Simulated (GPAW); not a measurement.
Input of a GPAW 26.7.0 run:

File run.py:

```python
from ase import Atoms
from ase.dft.bandgap import bandgap
from ase.io import write
from ase.units import GPa
from gpaw import GPAW, PW, setup_paths

setup_paths.insert(0, '.')

atoms = Atoms(['Si', 'Si', 'Mg', 'Mg'],
              cell=[[4.44475, 0.0, 0.0],
                    [0.0, 3.617669, 0.0],
                    [-1.831498, 0.0, 4.791127]],
              scaled_positions=[[0.881882, 0.753581, 0.852991],
                                [0.135541, 0.257574, 0.160413],
                                [0.347683, 0.256756, 0.708162],
                                [0.665964, 0.741037, 0.284734]],
              pbc=True)

calc = GPAW(mode=PW(800),
            xc='PBEsol',
            kpts={'size': (7, 7, 6), 'gamma': True},
            occupations={'name': 'fermi-dirac', 'width': 0.05},
            nbands=26,
            convergence={'density': 1e-05, 'energy': 1e-05},
            maxiter=150,
            txt='gpaw.txt')
atoms.calc = calc
energy = atoms.get_potential_energy()
forces = atoms.get_forces()
stress = atoms.get_stress()
calc.write('gs.gpw')
write('result.traj', atoms)
print(f'Energy: {energy:.6f} eV')
print('Forces (eV/A):')
print(forces.round(4))
print('Stress (GPa):', (stress / GPa).round(3))
print('Fermi level:', round(calc.get_fermi_level(), 4), 'eV')
print(f'Gap: {bandgap(calc)[0]:.4f} eV, direct: {bandgap(calc, direct=True)[0]:.4f} eV')
```

Potentials or basis: PAW data sets generated in the run's folder for this functional, pw.

Run with:

```bash
$ gpaw-setup -f PBEsol Mg Si
$ OMP_NUM_THREADS=1 python run.py
```

Question: Estimate the pressure.

Answer: -1.0 GPa.

Question: What does it give for the largest force?

Answer: 0.459 eV/Å.

Stress tensor (GPa, compression positive):
```
-0.88 -0.01 -0.71
-0.01 -1.59 -0.22
-0.71 -0.22 -0.66
```

Timing: the PBEsol single point behind this (4 atoms in its input) took 3.9 min of wall time on one thread of Arm Neoverse V2. The host was shared, so the time is rough.
